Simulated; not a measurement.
**ZrRu: energy against the total moment**

Aim: map the energy of ZrRu against its total spin moment, held by a constraint, beside free and non-magnetic runs and runs in a field. Methods of the runs shown: PAW.

Computed with an electronic-structure code (DFT, PBE, PAW with the program's default frozen-core files, scalar-relativistic, unless a step's input says otherwise).

### 1 Starting point

It takes space group Pm-3m (No. 221, cubic). The conventional cell has a = 3.253 Å, b = 3.253 Å, c = 3.253 Å, α = 90.00°, β = 90.00°, γ = 90.00°. Around Zr (site symmetry m-3m) lie 8 Ru at 2.82 Å. Ru (site symmetry m-3m) has 8 Zr at 2.82 Å as nearest neighbours.

Structure file:

```cif
data_structure
_symmetry_space_group_name_H-M 'Pm-3m'
_symmetry_Int_Tables_number 221
_cell_length_a 3.2530
_cell_length_b 3.2530
_cell_length_c 3.2530
_cell_angle_alpha 90.000
_cell_angle_beta 90.000
_cell_angle_gamma 90.000
_cell_volume 34.42
loop_
_atom_site_label
_atom_site_type_symbol
_atom_site_symmetry_multiplicity
_atom_site_Wyckoff_symbol
_atom_site_fract_x
_atom_site_fract_y
_atom_site_fract_z
_atom_site_occupancy
Zr1 Zr 1 b 0.50000 0.50000 0.50000 1
Ru1 Ru 1 a 0.00000 0.00000 0.00000 1
```

The file gives the conventional cell by its symmetry; the runs use the cell typed in the input.

Atoms are numbered in the order of the input: Zr1, Ru2.

### 2 Free moments from the typed start, PAW

input.yaml

```yaml
crystal:
  lattice:
    - [3.253, 0.0, 0.0]
    - [0.0, 3.253, 0.0]
    - [0.0, 0.0, 3.253]
  atoms:
    - { symbol: Zr, position: [0.5, 0.5, 0.5], spin: 1.0 }
    - { symbol: Ru, position: [0.0, 0.0, 0.0], spin: 1.5 }
magnetization:
  spin_polarized: true
kpoints:
  mp_grid: { grid: [12, 12, 12] }
scf:
  occupations: { method: fermi_dirac, width: 0.03 }
  lower_state_search: "off"
hamiltonian:
  xc: pbe
  pseudopotentials: { kind: paw }
output:
  forces: true
  stress: true
  eigenvalues: true
  populations: true
  dos: { projected: true, de: 0.1, e_range: [-8, 5] }
  write_density: true
  write_potential: true
  elf: true
  volumetric_format: npy
```

Command:

```console
$ dft run input.yaml --threads 1 --pin off --max-ram 3072MiB --backend cpu --events-out ev --progress --plain --runs-dir out
```

The log of the run:

```text
Engine: dft
Pseudopotentials: kind: paw
Pseudopotential: Zr, paw, valence charge 12, recommended cutoff 420 eV (normal)
Pseudopotential: Ru, paw, valence charge 16, recommended cutoff 420 eV (normal)
Functional definition: PBE
  parameter kappa = 0.804
  parameter beta = 0.06672455060314922
  exchange = pbe_x(kappa = kappa, mu = beta*pi^2/3)
  correlation = pbe_c(beta = beta)
Crystal: 2 atoms, lattice volume = 34.423 Å³
Basis set: ecut = 420 eV, 691 PW (Γ), exchange–correlation on 48×48×48 points (8 copies of the dense FFT grid, shifted against one another)
Bands: 20, of which v1, the nominal top of the filled ones, is band 14 counted from 1 (13 counted from 0)
Symmetry: 48 space group operations
Space group: Pm-3m (ITA 221), of the structure as read, at distance tolerance 3.3e-5 Å
Magnetic group: BNS 221.92 (UNI 1594), of the structure as read, at distance tolerance 3.3e-5 Å
k-points: 84 of 1728
Non-local potential: Zr, projectors of the file, l = 0: 3, l = 1: 2, l = 2: 2, l = 3: 2
Non-local potential: Ru, projectors of the file, l = 0: 3, l = 1: 2, l = 2: 2, l = 3: 1
PAW form: soft (Blöchl's): semilocal exchange-correlation on the pseudo side does not see the compensation charge
PAW one-centre angular grid: Zr, 590 points (default); XC on 64 Gauss nodes
PAW one-centre angular grid: Ru, 590 points (default); XC on 64 Gauss nodes
Initial density: superposition of atomic densities (chi_scale 0.1, normalization cell, long waves kept (reshape's long-wave potential 0.00 eV rms))
Starting moments: Σ|m| = 2.5 μB on 2 of 2 sites
Initial wavefunctions: pseudopotential atomic-orbital guess
Functional: x = pbe(κ = 0.804, μ = 0.2195149727645171), c = pbe(β = 0.06672455060314922)
SCF iter   1: F=—  HF=-10068.307915 eV  |F-HF|=—  |Δ(HF+E_count)|=         —  Δρ=1.74e-1 (↑1.74e-1 ↓1.09e-1)  dr2=4.25e1  dr2_m=1.18e0  M=0.390 μB ∫|m|=0.392 μB  β_m=0.30  ethr=3.10e-3  ⟨swp⟩=5.1  Hψ=13331  notcnv=0
preconditioner: auto → none  [metal: Δε(μ)=0.030 eV  Ē_g=5.819 eV  σ=0.030 eV  W_gap=0.25  n_scr=6 (ndim 8)  ℏωp=21.9 eV  f_vac=0.000  D(μ)=0.91/eV (n_scr^D=6)  sad-step TF]
SCF iter   2: F=—  HF=-10063.577561 eV  |F-HF|=—  |Δ(HF+E_count)|=    4.73e0  Δρ=6.25e-2 (↑6.25e-2 ↓4.18e-2)  dr2=6.87e-1  dr2_m=6.93e-1  M=0.135 μB ∫|m|=0.251 μB  β_m=0.30  ethr=3.10e-3  ⟨swp⟩=2.6  Hψ=8063  notcnv=0  defer=175
SCF iter   3: F=—  HF=-10063.635178 eV  |F-HF|=—  |Δ(HF+E_count)|=   5.76e-2  Δρ=3.69e-2 (↑3.69e-2 ↓3.55e-2)  dr2=8.23e-2  dr2_m=3.64e-1  M=0.097 μB ∫|m|=0.233 μB  β_m=0.30  ethr=2.45e-3  ⟨swp⟩=2.1  Hψ=4864  notcnv=0  defer=192
SCF iter   4: F=—  HF=-10063.736741 eV  |F-HF|=—  |Δ(HF+E_count)|=   1.02e-1  Δρ=2.68e-2 (↑2.33e-2 ↓2.68e-2)  dr2=1.27e-2  dr2_m=1.90e-1  M=0.084 μB ∫|m|=0.207 μB  β_m=0.30  ethr=2.94e-4  ⟨swp⟩=2.4  Hψ=5464  notcnv=0  defer=188
SCF iter   5: F=—  HF=-10063.783935 eV  |F-HF|=—  |Δ(HF+E_count)|=   4.72e-2  Δρ=1.83e-2 (↑1.76e-2 ↓1.83e-2)  dr2=6.05e-4  dr2_m=1.02e-1  M=0.072 μB ∫|m|=0.179 μB  β_m=0.30  ethr=4.52e-5  ⟨swp⟩=2.0  Hψ=6352  notcnv=0  defer=189
SCF iter   6: F=—  HF=-10063.801339 eV  |F-HF|=—  |Δ(HF+E_count)|=   1.74e-2  Δρ=1.33e-2 (↑1.33e-2 ↓1.33e-2)  dr2=3.71e-5  dr2_m=5.59e-2  M=0.058 μB ∫|m|=0.156 μB  β_m=0.30  ethr=2.16e-6  ⟨swp⟩=2.4  Hψ=5678  notcnv=0  defer=189
Mixer restart at iter 6: flushing history
spin-set hold released at iteration 6 (site moments contracting): the magnetisation degrees of freedom join the quasi-Newton model from the next iteration; the mixer history was flushed
SCF iter   7: F=—  HF=-10063.810885 eV  |F-HF|=—  |Δ(HF+E_count)|=   9.55e-3  Δρ=9.96e-3 (↑9.96e-3 ↓9.88e-3)  dr2=1.96e-5  dr2_m=3.10e-2  M=0.047 μB ∫|m|=0.137 μB  β_m=0.65  ethr=1.33e-7  ⟨swp⟩=2.0  Hψ=5548  notcnv=0  defer=188
SCF iter   8: F=—  HF=-10063.823741 eV  |F-HF|=—  |Δ(HF+E_count)|=   1.29e-2  Δρ=2.68e-3 (↑6.95e-4 ↓2.68e-3)  dr2=6.48e-3  dr2_m=3.79e-4  M=0.008 μB ∫|m|=0.061 μB  β_m=0.50  ethr=7.01e-8  ⟨swp⟩=3.0  Hψ=7828  notcnv=0  defer=187
SCF iter   9: F=—  HF=-10063.823087 eV  |F-HF|=—  |Δ(HF+E_count)|=   6.54e-4  Δρ=1.51e-3 (↑1.51e-3 ↓6.67e-4)  dr2=5.28e-4  dr2_m=3.62e-4  M=0.006 μB ∫|m|=0.061 μB  β_m=0.73  ethr=7.01e-8  ⟨swp⟩=2.9  Hψ=6952  notcnv=0  defer=177
SCF iter  10: F=—  HF=-10063.823371 eV  |F-HF|=—  |Δ(HF+E_count)|=   2.85e-4  Δρ=7.58e-4 (↑7.58e-4 ↓5.43e-4)  dr2=3.09e-5  dr2_m=1.33e-4  M=0.004 μB ∫|m|=0.040 μB  β_m=0.87  ethr=7.01e-8  ⟨swp⟩=2.1  Hψ=5728  notcnv=0  defer=172
SCF iter  11: F=—  HF=-10063.823581 eV  |F-HF|=—  |Δ(HF+E_count)|=   2.10e-4  Δρ=1.40e-4 (↑1.31e-4 ↓1.40e-4)  dr2=1.19e-6  dr2_m=5.51e-6  M=0.001 μB ∫|m|=0.009 μB  β_m=0.90  ethr=7.01e-8  ⟨swp⟩=2.1  Hψ=5687  notcnv=0  defer=169
SCF iter  12: F=—  HF=-10063.823593 eV  |F-HF|=—  |Δ(HF+E_count)|=   1.15e-5  Δρ=4.15e-5 (↑3.48e-5 ↓4.15e-5)  dr2=5.68e-7  dr2_m=3.72e-7  M=-0.000 μB ∫|m|=0.002 μB  β_m=0.85  ethr=4.26e-9  ⟨swp⟩=2.0  Hψ=5674  notcnv=0  defer=164
iter 13 did not close the SCF: its close was put off for a magnetic moment that had not settled (scf_convergence_deferred on its scf_iter line)
SCF iter  13: F=-10063.823594 eV  HF=-10063.823594 eV  |F-HF|=1.94e-8  |Δ(HF+E_count)|=   9.18e-7  Δρ=8.37e-6 (↑7.04e-6 ↓8.37e-6)  dr2=1.51e-8  dr2_m=1.68e-8  M=-0.000 μB ∫|m|=0.000 μB  β_m=0.92  ethr=3.57e-10  ⟨swp⟩=10.0  Hψ=22178  notcnv=0
iter 14 did not close the SCF: its close was put off for a magnetic moment that had not settled (scf_convergence_deferred on its scf_iter line)
SCF iter  14: F=-10063.823594 eV  HF=-10063.823594 eV  |F-HF|=1.68e-9  |Δ(HF+E_count)|=   4.53e-8  Δρ=2.19e-6 (↑2.03e-6 ↓2.19e-6)  dr2=1.07e-10  dr2_m=1.38e-9  M=-0.000 μB ∫|m|=0.000 μB  β_m=0.96  ethr=5.41e-11  ⟨swp⟩=4.7  Hψ=16881  notcnv=0
SCF iter  15: F=-10063.823594 eV  HF=-10063.823594 eV  |F-HF|=1.46e-11  |Δ(HF+E_count)|=   2.78e-9  Δρ=2.58e-7 (↑2.58e-7 ↓2.43e-7)  dr2=9.65e-12  dr2_m=1.54e-11  M=-0.000 μB ∫|m|=0.000 μB  ethr=1.00e-12  ⟨swp⟩=4.0  Hψ=16477  notcnv=0
WARN: the starting moments were not kept: the SCF closed with an absolute magnetisation of 6.7e-6 μB, where they sum to 2.5 μB in size (2 sites). That is at most 0.1 of that sum. Measured as dr2_m measures the in/out step, that magnetisation stands 5.9e-12 eV from none, at or under the dr2_threshold of 1.0e-7 eV: it is no larger than a step whose dr2_m would equal this threshold. The system may hold no moment; this SCF shows only that its start led to no more than that. To try another start: raise the starting moments (crystal.atoms[].spin, magnetization.per_species, magnetization.initial_magnetization, or on a non-collinear deck that types none of these the spinor_matrix: blocks that start its atoms; where the total moment is fixed, keep their sum and leave initial_magnetization as it is; typed ones take the place of any that the run laid by itself, positive ones on a crystal's lanthanoids without a Hubbard term where scf.initial_density.shell_occupations: [] is typed) or, if the notice of its spin-set hold's release reads "site moments contracting" or "site moments show no strong build", lengthen the hold (scf.mixing.spin_hold: { on: { confirm: 4 } }). Each may lead to a state that holds a moment. A second SCF, from the converged charge density, with the starting moments and any scf.initial_density.shell_occupations laid on it anew, would have followed, and was not run: the deck does not ask for one (magnetization.retry_lost_moments is false, the default). To let it run, set magnetization.retry_lost_moments: true and run the deck again, where that key's refused combinations let it; where memory then withholds it, that run's warning says so.
SCF 1 converged in 15 iterations: F = -10063.823594 eV  dr2 = 9.65e-12
SCF converged after 15 iterations
Magnetization: -0.0000 μB (14.0000 up, 14.0000 down)
Absolute magnetization: 0.0000 μB (∫|ρ↑−ρ↓|, with the PAW one-centre terms)
Spin contamination: 0.0000 ħ² per cell (⟨S²⟩ above its minimum at these occupations)
Per-site moments (μB) at R_I (Å): [(-2.5033978153888523e-6, 1.1620870133856962), (2.153300879869418e-6, 1.1620870133856962)]
Free energy (F): -10063.823594 eV
Harris-Foulkes:  -10063.823594 eV  (|F-HF|=1.46e-11)
Internal energy: -10063.820987 eV  (E = F + TS)
E sigma→0 (E₀):  -10063.822291 eV
Entropy (-TS):   -0.002607 eV (-1.303 meV/atom)
Fermi energy:    18.981022 eV
--- Per-component energies (eV) ---
  E_band       = -163.144179
  E_kinetic    = 851.185385
  E_local      = -2049.040383  (includes V_loc(G=0)·N_el)
  E_nonlocal   = 423.020998
  E_hartree    = 673.345652
  E_xc         = -353.643707
  E_vxc        = -431.988918  (∫ρ·V_xc dr)
  E_paw        = -6415.220115  (= ΣΔE_a)
  E_vpaw       = -303.012406  (= ΣTr[D̂ρ^β])
  E_aug_tail   = -0.000160  (compensation charges beyond the density's cutoff)
  E_ewald      = -3193.468659
  E_smearing   = -0.002607  (= −TS)
  E_closure    = 0.000000  (closes the sum)
  Σ components = -10063.823594   (vs F -10063.823594, Δ=0.00e0)
--- Forces (eV/Å), atoms counted from 1 ---
  atom   1  Zr     0.00000000     0.00000000     0.00000000
  atom   2  Ru    -0.00000000     0.00000000     0.00000000
  max |Σ_I F_I| component: 2.31e-29 eV/Å
--- Stress (GPa, compression-positive) ---
        2.930849       0.000000       0.000000
        0.000000       2.930849       0.000000
        0.000000       0.000000       2.930849
  P = ⅓ Tr σ = 2.9308 GPa (29.308 kbar)
--- Band table (eV; the first three rows and the last of 168) ---
  k-point 0 ↑: bands = ["-53.6386", "-29.9562", "-23.6283", "-23.6283", "-23.6283", "-7.7933", "-7.7933", "-7.7933", "12.1806", "14.1028", "14.1028", "17.2915", "17.2915", "17.2915", "20.6992", "20.6992", "23.7503", "23.7503", "23.7503", "27.4008"]
  k-point 1 ↑: bands = ["-53.6382", "-29.9542", "-23.6323", "-23.6276", "-23.6276", "-7.8289", "-7.7922", "-7.7922", "12.3265", "14.1712", "14.2177", "17.2772", "17.2772", "17.3307", "20.5372", "20.7579", "23.2699", "23.2699", "23.6596", "26.9935"]
  k-point 2 ↑: bands = ["-53.6373", "-29.9489", "-23.6431", "-23.6258", "-23.6258", "-7.9252", "-7.7892", "-7.7892", "12.7467", "14.3729", "14.5368", "17.2443", "17.2443", "17.4425", "20.0896", "20.9037", "22.3394", "22.3394", "23.4103", "26.0464"]
  k-point 83 ↓: bands = ["-53.6240", "-29.8361", "-23.6912", "-23.6912", "-23.6912", "-8.1923", "-8.1923", "-8.1923", "16.2223", "16.2223", "16.2223", "16.9991", "16.9991", "16.9991", "19.0240", "19.0240", "24.1383", "24.1383", "25.4809", "28.8261"]
--- Löwdin populations: 2 sites ---
  site symbol       q [e]    m [muB]
     0     Zr     11.7191    -0.0000
     1     Ru     16.1295     0.0000
  spilling = 0.005407 (of n_electrons = 28.000000)
```

Wall time 15 s (1 thread of Arm Neoverse V1, shared host); peak memory 0.37 GiB.

Result: total moment 0.00 μB; site moments Zr1 0.00, Ru2 0.00 μB; pressure 2.93 GPa; no gap.

States per cell, counted by energy window (eV from the Fermi level, on a grid of 0.10 eV):

```tsv
from	to	total	Ru 4d	Zr 4d
-7	-6	0.05	0.00	0.00
-6	-5	0.21	0.01	0.01
-5	-4	1.70	0.72	0.47
-4	-3	2.90	1.76	0.80
-3	-2	3.52	2.58	0.80
-2	-1	2.99	2.04	0.60
-1	0	0.64	0.24	0.24
0	1	1.76	0.82	0.77
1	2	2.95	0.82	1.84
2	3	1.79	0.31	1.26
```

Density in a lattice plane of the grid's cell (edges 3.25 and 3.25 Å, at 0.000 of the third edge), which holds Ru.

Values in e/Å³, 12 rows by 12 columns:
```
 9.06  7.91  4.44  1.40  0.45  0.26  0.23  0.26  0.45  1.40  4.44  7.91
 5.33  4.44  2.34  0.82  0.37  0.24  0.22  0.24  0.37  0.82  2.34  4.44
 1.71  1.40  0.82  0.45  0.28  0.22  0.20  0.22  0.28  0.45  0.82  1.40
 0.49  0.45  0.37  0.28  0.23  0.20  0.19  0.20  0.23  0.28  0.37  0.45
 0.26  0.26  0.24  0.22  0.20  0.18  0.17  0.18  0.20  0.22  0.24  0.26
 0.23  0.23  0.22  0.20  0.19  0.17  0.17  0.17  0.19  0.20  0.22  0.23
 0.26  0.26  0.24  0.22  0.20  0.18  0.17  0.18  0.20  0.22  0.24  0.26
 0.49  0.45  0.37  0.28  0.23  0.20  0.19  0.20  0.23  0.28  0.37  0.45
 1.71  1.40  0.82  0.45  0.28  0.22  0.20  0.22  0.28  0.45  0.82  1.40
 5.33  4.44  2.34  0.82  0.37  0.24  0.22  0.24  0.37  0.82  2.34  4.44
 9.06  7.91  4.44  1.40  0.45  0.26  0.23  0.26  0.45  1.40  4.44  7.91
10.12  9.06  5.33  1.71  0.49  0.26  0.23  0.26  0.49  1.71  5.33  9.06
```
Columns run along the first of these edges and rows up along the second, over one cell in 12 and 12 even steps from the bottom left corner. Atoms in the plane (fractional): Ru at (0.00, 0.00).

ELF in the same plane.

Ten even steps from '0' (0.15) to '9' (0.66):
```
357997410134543101479975
689996411235553211469998
899985312245554221358999
777754322345554322345777
444332233445554433223344
111122334444444443322111
001123344433333444332110
222344444322222344444322
444555543321112334555544
555555543211111234555555
444555543321112334555544
222344444322222344444322
001123344433333444332110
111122334444444443322111
444332233445554433223344
777754322345554322345777
899985312245554221358999
689996411235553211469998
357997410134543101479975
025886410124542101468852
```
Columns run along the first of these edges and rows up along the second, over one cell in 24 and 20 even steps from the bottom left corner. Atoms in the plane (fractional): Ru at (0.00, 0.00).

Both are smooth fields of the valence electrons: close to the nuclei they are not physical.

Outside the cores ELF peaks at 0.46 between the atoms, 1.6 Å from Ru.

### 3 No spin polarisation, PAW

Changes to input.yaml since step 2:

```diff
@@ -6,6 +6,4 @@
   atoms:
-    - { symbol: Zr, position: [0.5, 0.5, 0.5], spin: 1.0 }
-    - { symbol: Ru, position: [0.0, 0.0, 0.0], spin: 1.5 }
-magnetization:
-  spin_polarized: true
+    - { symbol: Zr, position: [0.5, 0.5, 0.5] }
+    - { symbol: Ru, position: [0.0, 0.0, 0.0] }
 kpoints:
```

Command:

```console
$ dft run input.yaml --threads 1 --pin off --max-ram 3072MiB --backend cpu --events-out ev --progress --plain --runs-dir out
```

The log of the run, shortened:

```text
[...]
[... 4 set-up lines as earlier in the session ...]
[...]
Crystal: 2 atoms, lattice volume = 34.423 Å³
Basis set: ecut = 420 eV, 691 PW (Γ), exchange–correlation on 48×48×48 points (8 copies of the dense FFT grid, shifted against one another)
[...]
        0.000000       0.000000       2.930871
  P = ⅓ Tr σ = 2.9309 GPa (29.309 kbar)
--- Band table (eV; the first three rows and the last of 84) ---
  k-point 0: bands = ["-53.6385", "-29.9562", "-23.6282", "-23.6282", "-23.6282", "-7.7933", "-7.7933", "-7.7933", "12.1806", "14.1028", "14.1028", "17.2915", "17.2915", "17.2915", "20.6992", "20.6992", "23.7503", "23.7503"]
[...]
--- Löwdin populations: 2 sites ---
  site symbol       q [e]
     0     Zr     11.7191
     1     Ru     16.1295
  spilling = 0.005407 (of n_electrons = 28.000000)
```

Run time: 4.1 s. Hardware: 1 thread of Arm Neoverse V1, shared host; peak memory 0.34 GiB.

Read from it: pressure 2.93 GPa; no gap.

States per cell in windows of 1 eV (zero at the Fermi level; grid of 0.10 eV, so sharp peaks spill over the borders):

```tsv
from	to	total	Ru 4d	Zr 4d
-7	-6	0.05	0.00	0.00
-6	-5	0.21	0.01	0.01
-5	-4	1.70	0.72	0.47
-4	-3	2.90	1.76	0.80
-3	-2	3.52	2.58	0.80
-2	-1	2.99	2.04	0.60
-1	0	0.64	0.24	0.24
0	1	1.76	0.82	0.77
1	2	2.95	0.82	1.84
2	3	1.79	0.31	1.26
```

Density in a lattice plane of the grid's cell (edges 3.25 and 3.25 Å, at 0.000 of the third edge), which holds Ru.

Ten even steps from ' ' (0.17 e/Å³) to '@' (10.12 e/Å³):
```
@@@@%%##==::..                      ..::==##%%@@
%%%%##++--::..                      ..::--++##%%
**++++==::..                          ..::==++++
----::::..                              ..::::--
......                                      ....
                                                
                                                
                                                
                                                
                                                
                                                
                                                
                                                
                                                
......                                      ....
----::::..                              ..::::--
**++++==::..                          ..::==++++
%%%%##++--::..                      ..::--++##%%
@@@@%%##==::..                      ..::==##%%@@
@@@@%%##++--..                      ..--++##%%@@
```
Columns run along the first of these edges and rows up along the second, over one cell in 24 and 20 even steps from the bottom left corner. Atoms in the plane (fractional): Ru at (0.00, 0.00).

ELF in the same plane.

Values, 12 rows by 12 columns:
```
0.44 0.59 0.62 0.36 0.21 0.33 0.43 0.33 0.21 0.36 0.62 0.59
0.60 0.62 0.54 0.32 0.27 0.38 0.45 0.38 0.27 0.32 0.54 0.62
0.37 0.36 0.32 0.29 0.34 0.40 0.43 0.40 0.34 0.29 0.32 0.36
0.18 0.21 0.27 0.34 0.37 0.36 0.35 0.36 0.37 0.34 0.27 0.21
0.30 0.33 0.38 0.40 0.36 0.28 0.25 0.28 0.36 0.40 0.38 0.33
0.42 0.43 0.45 0.43 0.35 0.25 0.21 0.25 0.35 0.43 0.45 0.43
0.30 0.33 0.38 0.40 0.36 0.28 0.25 0.28 0.36 0.40 0.38 0.33
0.18 0.21 0.27 0.34 0.37 0.36 0.35 0.36 0.37 0.34 0.27 0.21
0.37 0.36 0.32 0.29 0.34 0.40 0.43 0.40 0.34 0.29 0.32 0.36
0.60 0.62 0.54 0.32 0.27 0.38 0.45 0.38 0.27 0.32 0.54 0.62
0.44 0.59 0.62 0.36 0.21 0.33 0.43 0.33 0.21 0.36 0.62 0.59
0.15 0.44 0.60 0.37 0.18 0.30 0.42 0.30 0.18 0.37 0.60 0.44
```
Columns run along the first of these edges and rows up along the second, over one cell in 12 and 12 even steps from the bottom left corner. Atoms in the plane (fractional): Ru at (0.00, 0.00).

Both are smooth fields of the valence electrons: close to the nuclei they are not physical.

Outside the cores ELF peaks at 0.46 between the atoms, 1.6 Å from Ru.

### 4 Total moment held at 0 μB, PAW

Changes to input.yaml since step 3:

```diff
@@ -8,2 +8,6 @@
     - { symbol: Ru, position: [0.0, 0.0, 0.0] }
+magnetization:
+  spin_polarized: true
+  initial_magnetization: 0.0
+  spin_locking: { lock_magnetization: hard }
 kpoints:
@@ -20,7 +24 @@
   eigenvalues: true
-  populations: true
-  dos: { projected: true, de: 0.1, e_range: [-8, 5] }
-  write_density: true
-  write_potential: true
-  elf: true
-  volumetric_format: npy
```

Command:

```console
$ dft run input.yaml --threads 1 --pin off --max-ram 3072MiB --backend cpu --events-out ev --progress --plain --runs-dir out
```

The log of the run, shortened:

```text
Warning: output.stress: scf.convergence.dr2_threshold = 1e-7 eV (the SCF's general default) is looser than the 2e-10 eV advised for a printed stress (1e-10 eV for each atom of the cell: 2). What an SCF threshold leaves in a stress goes as its square root, and in the free energy as the [...]
[... 4 set-up lines as earlier in the session ...]
[...]
Crystal: 2 atoms, lattice volume = 34.423 Å³
[...]
--- Forces (eV/Å), atoms counted from 1 ---
  atom   1  Zr     0.00000000     0.00000000    -0.00000000
  atom   2  Ru    -0.00000000     0.00000000    -0.00000000
[...]
--- Stress (GPa, compression-positive) ---
        2.930789      -0.000000      -0.000000
        0.000000       2.930789       0.000000
        0.000000       0.000000       2.930789
  P = ⅓ Tr σ = 2.9308 GPa (29.308 kbar)
--- Band table (eV; the first three rows and the last of 168) ---
  k-point 0 ↑: bands = ["-53.6386", "-29.9562", "-23.6283", "-23.6283", "-23.6283", "-7.7933", "-7.7933", "-7.7933", "12.1806", "14.1028", "14.1028", "17.2915", "17.2915", "17.2915", "20.6992", "20.6992", "23.7503", "23.7503"]
[...]
```

It took 3.5 s on 1 thread of Arm Neoverse V1, shared host; peak memory 0.35 GiB.

Read from it: total moment 0.00 μB; site moments Zr1 0.00, Ru2 0.00 μB; pressure 2.93 GPa; no gap.

(Part 1 of 4 ends here.)
